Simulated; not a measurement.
Theory: DFT PBEsol, scalar-relativistic, plane waves, PAW.

Cutoff 420 eV; k points 10×10×10 on the computed 8-atom cell (Γ-centred); Gaussian smearing, width 0.10 eV; no spin polarisation.

Structure with the computed forces (eV/Å) in the last three columns:

```xyz
8
Lattice="-2.7913 2.7913 5.0230 2.7913 -2.7913 5.0230 2.7913 2.7913 -5.0230" Properties=species:S:1:pos:R:3:forces:R:3 pbc="T T T" pressure_GPa=27.05
V     0.0000    0.0000    0.0000    0.0000    0.0000    0.0000
Cu    2.7913    0.0000    2.5115    0.0000    0.0000    0.0000
Cu    0.0000    0.0000    5.0230    0.0000    0.0000    0.0000
Cu    0.0000    2.7913    2.5115    0.0000    0.0000    0.0000
Se    1.7110   -1.7110    3.8934   -7.7510    7.7510   -7.3820
Se    1.0803    1.0803    1.1296    7.7510    7.7510    7.3820
Se    1.7110    1.7110    6.1526   -7.7510   -7.7510    7.3820
Se   -1.7110    1.7110    3.8934    7.7510   -7.7510   -7.3820
```

Stress tensor (GPa, compression positive):

```
25.38  0.00  0.00
 0.00 25.38  0.00
 0.00  0.00 30.37
```

Run time: the PBEsol single point behind this (8 atoms in its input) needed 2.8 min of wall time on one thread (processor not recorded). Launch command: `dft run input.yaml --threads 1 --pin off --max-ram 2560MiB --backend cpu --events-out ev --progress --plain --runs-dir out`. The program was a development build.
